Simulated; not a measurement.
# LiHPd (P4/mmm): further runs, part 2 of 2

The steps go on from the part before.

## Step 3: Relaxation of cell and atoms, r2SCAN+rVV10

Input file input.yaml:

```yaml
crystal:
  lattice:
    - [2.7794667, 0.0, 0.0]
    - [0.0, 2.7794667, 0.0]
    - [0.0, 0.0, 3.90431543]
  atoms:
    - { symbol: Pd, position: [0.0, 0.0, 0.0] }
    - { symbol: Li, position: [0.5, 0.5, 0.5] }
    - { symbol: H, position: [0.5, 0.5, 0.0] }
hamiltonian:
  xc: r2scan
  pseudopotentials: { kind: paw }
  dispersion: rvv10
kpoints:
  mp_grid: { grid: [10, 10, 7] }
scf:
  occupations: { method: fermi_dirac, width: 0.05 }
output:
  forces: true
  stress: true
  eigenvalues: true
  write_density: true
  write_potential: true
  elf: true
  volumetric_format: npy
relax:
  f_tol: 0.01
  max_steps: 40
  cell: { stress_tol: 0.05 }
```

Potentials or basis: built-in PAW.

The run is started by

```bash
dft run input.yaml --threads 2 --pin off --max-ram 5632MiB --backend cpu --events-out ev --progress --plain --runs-dir out
```

Log:

```text
Warning: RAYON_NUM_THREADS=2 ignored (pool sized by the plan → 2); use --threads N
Engine: dft, aarch64-unknown-linux-gnu
Pseudopotentials: kind: paw
Pseudopotential: Pd, paw, valence charge 18, recommended cutoff 500 eV (meta_gga), Pd.paw
Pseudopotential: Li, paw, valence charge 3, recommended cutoff 500 eV (meta_gga), Li.paw
Pseudopotential: H, paw, valence charge 1, recommended cutoff 500 eV (meta_gga), H.paw
Functional definition: r2SCAN+rVV10
  parameter k0 = 0.174
  parameter k1 = 0.065
  parameter a1 = 4.9479
  exchange = r2scan_x(k0 = k0, k1 = k1, a1 = a1)
  correlation = r2scan_c + rvv10(11.95, 0.0093)
Crystal: 3 atoms, lattice volume = 30.163 Å³
Basis set: ecut = 500 eV, 767 PW (Γ), exchange–correlation on 96×96×128 points (64 copies of the dense FFT grid, shifted against one another)
Bands: 15, of which v1, the nominal top of the filled ones, is band 11 counted from 1 (10 counted from 0)
Symmetry: 16 space group operations
Space group: P4/mmm (ITA 123), of the structure as read, at distance tolerance 3.1e-5 Å
k-points: 84 of 700
Non-local potential: Pd, projectors of the file, l = 0: 2, l = 1: 2, l = 2: 2, l = 3: 1
Non-local potential: Li, projectors of the file, l = 0: 3, l = 1: 2, l = 2: 1
Non-local potential: H, projectors of the file, l = 0: 2, l = 1: 1
PAW form: soft (Blöchl's): semilocal exchange-correlation on the pseudo side does not see the compensation charge
rVV10 density: all electrons in the spheres
PAW frozen core: Pd, regenerated for the run's functional (the file was generated under x = pbe(κ = 0.804, μ = 0.2195149727645171), c = pbe(β = 0.06672455060314922))
PAW one-centre angular grid: Pd, 590 points (default); XC on 160 Gauss nodes
PAW one-centre angular grid: Li, 302 points (default); XC on 327 of its mesh's 2665 points in the sphere
PAW one-centre angular grid: H, 302 points (default); XC on 160 Gauss nodes
Initial density: superposition of atomic densities (neutral atoms: chi_scale 0, normalization atom), corrected by the library's trained network
Initial wavefunctions: pseudopotential atomic-orbital guess
Functional: x = r2scan, c = r2scan + rvv10(b = 11.95, C = 0.0093); τ floored in thin density (d = 2e-4 eV/Å³)
SCF iter   1: F=—  HF=-7206.169796 eV  |F-HF|=—  |Δ(HF+E_count)|=         —  Δρ=1.13e-2  dr2=2.56e-2  dr2_τ=1.13e-2  ethr=1.77e-3  ⟨swp⟩=5.7  Hψ=6273  notcnv=0
preconditioner: auto → none  [metal: Δε(μ)=0.034 eV  Ē_g=10.501 eV  σ=0.050 eV  W_gap=0.16  n_scr=6 (ndim 8)  ℏωp=23.4 eV  f_vac=0.000  D(μ)=0.66/eV (n_scr^D=2)  sad-step TF]
SCF iter   2: F=—  HF=-7206.200493 eV  |F-HF|=—  |Δ(HF+E_count)|=   3.07e-2  Δρ=5.95e-3  dr2=6.29e-3  dr2_τ=4.49e-4  ethr=1.16e-4  ⟨swp⟩=2.3  Hψ=2773  notcnv=0  defer=7
[... 60 lines left out ...]
SCF converged after 5 iterations
Free energy (F): -7206.201265 eV
Harris-Foulkes:  -7206.201265 eV  (|F-HF|=4.55e-12)
Internal energy: -7206.196373 eV  (E = F + TS)
E sigma→0 (E₀):  -7206.198819 eV
Entropy (-TS):   -0.004893 eV (-1.631 meV/atom)
Fermi energy:    11.767978 eV
--- Per-component energies (eV) ---
  E_band       = -372.077868
  E_kinetic    = 552.525581
  E_local      = -2723.920773  (includes V_loc(G=0)·N_el)
  E_nonlocal   = 185.216411
  E_hartree    = 1110.680834
  E_xc         = -178.866722
  E_vxc        = -261.914549  (∫ρ·V_xc dr)
  E_paw        = -3794.577154  (= ΣΔE_a)
  E_vpaw       = -364.663098  (= ΣTr[D̂ρ^β])
  E_aug_tail   = -0.000247  (compensation charges beyond the density's cutoff)
  E_vtau       = 19.316891  (kinetic-family band-sum trace: ∫τ·v_τ [+ j·A + Jᵃ·Aᵃ] dr)
  E_ewald      = -2356.802217
  E_core_change = -0.452087  (= ΣΔE_core)
  E_smearing   = -0.004893  (= −TS)
  E_closure    = -0.000000  (closes the sum)
  Σ components = -7206.201265   (vs F -7206.201265, Δ=0.00e0)
--- Forces (eV/Å), atoms counted from 1 ---
  atom   1  Pd     0.00000000     0.00000000     0.00000000
  atom   2  Li    -0.00000000     0.00000000     0.00000000
  atom   3  H      0.00000000     0.00000000     0.00000000
  max |Σ_I F_I| component: 4.93e-31 eV/Å
--- Stress (GPa, compression-positive) ---
       -0.006526       0.000000       0.000000
        0.000000      -0.006526       0.000000
        0.000000       0.000000       0.007410
  P = ⅓ Tr σ = -0.0019 GPa (-0.019 kbar)
--- Band table (eV; the first three rows and the last of 84) ---
  k-point 0: bands = ["-75.5106", "-40.3445", "-40.3445", "-40.3417", "-35.8499", "1.8471", "6.5653", "7.0614", "9.4800", "9.4800", "9.9639", "13.1959", "17.4212", "22.7404", "22.7404"]
  k-point 1: bands = ["-75.5106", "-40.3445", "-40.3445", "-40.3426", "-35.8494", "1.8698", "6.5721", "7.2184", "9.4543", "9.4543", "9.9645", "12.4497", "18.3449", "23.0379", "23.0379"]
  k-point 2: bands = ["-75.5106", "-40.3447", "-40.3444", "-40.3444", "-35.8481", "1.9187", "6.5874", "7.7042", "9.3975", "9.3975", "9.9662", "11.0615", "20.2192", "23.8955", "23.8955"]
  k-point 83: bands = ["-75.4724", "-40.5467", "-40.5467", "-40.3012", "-35.8123", "2.9981", "7.4507", "7.4507", "9.5857", "11.0843", "16.0392", "16.0392", "16.3087", "17.8035", "18.9948"]
--- Relaxed structure (4 steps of the walk, 4 accepted, 1 SCFs on fresh bases) ---
  F+E_penalty+E_count = -7206.20126545 eV   max|allowed force component| = 2.794e-31 eV/Å   (the final SCF, on the basis selected at the relaxed cell)
  cell:  # Å, volume = 29.9210 Å³
    - [2.765916580768809, 1.2360153645620533e-34, 0.0]
    - [1.2360153645620533e-34, 2.765916580768809, 0.0]
    - [0.0, 0.0, 3.9110931764371553]
  atoms:
    - { symbol: Pd, position: [-3.5187012669881715e-36, -8.571195393945548e-37, 0.0] }
    - { symbol: Li, position: [0.5, 0.5, 0.5] }
    - { symbol: H, position: [0.5, 0.5, 0.0] }
```

rho_z.tsv:

```text
# z_ang	rho[e/angstrom^3]
# format = dft-planar-average/11
# lattice	2.765916581	0.000000000	0.000000000
# lattice	0.000000000	2.765916581	0.000000000
# lattice	0.000000000	0.000000000	3.911093176
# sites	3
# site	46	-0.000000000	-0.000000000	0.000000000
# site	3	1.382958290	1.382958290	1.955546588
# site	1	1.382958290	1.382958290	0.000000000
0.000000	2.329669e0
0.122222	2.241691e0
0.244443	1.988152e0
0.366665	1.605698e0
0.488887	1.168695e0
0.611108	7.744310e-1
[... 24 lines left out ...]
3.666650	1.988152e0
3.788872	2.241691e0
```

It took 18 s on 2 threads of Arm Neoverse V2, shared host; peak memory 0.44 GiB.

What came out:

```yaml
Free_energy: -7206.2013 eV
Relaxed_volume: 9.97 Å³/atom
Relaxed_cell: a = 2.766 Å, b = 2.766 Å, c = 3.911 Å, α = 90.00°, β = 90.00°, γ = 90.00°
Space_group_after_relaxing_to_0.05_Å: P4/mmm (No. 123)
Energy_gained_by_relaxing: 0.5 meV/atom
Ionic_steps: 5
Pressure_after_relaxing: 0.0 GPa
Band_gap_on_the_k_mesh: none (metal or under the smearing width)
```

Step by step:
```tsv
step	energy change (eV)	largest force (eV/Å)	volume (Å³)
1	0.0000	0.0000	30.16
2	-0.0015	0.0000	29.78
3	-0.0016	0.0000	29.90
4	-0.0016	0.0000	29.92
5	-0.0013	0.0000	29.92
```

Final structure:
```yaml
crystal:
  lattice:
    - [2.76592, 0.00000, 0.00000]
    - [0.00000, 2.76592, 0.00000]
    - [0.00000, 0.00000, 3.91109]
  atoms:
    - { symbol: Pd, position: [0.00000, 0.00000, 0.00000] }
    - { symbol: Li, position: [0.50000, 0.50000, 0.50000] }
    - { symbol: H, position: [0.50000, 0.50000, 0.00000] }
```

Caveat: the plane-wave basis is chosen anew once the cell has moved, so the energies of steps on either side of that aren't comparable; pairwise dispersion overbinds metals, which lowers pressure and volume; the PAW data sets come from PBE, with cores solved anew for the run's functional, which leaves a small shift of forces and pressure.
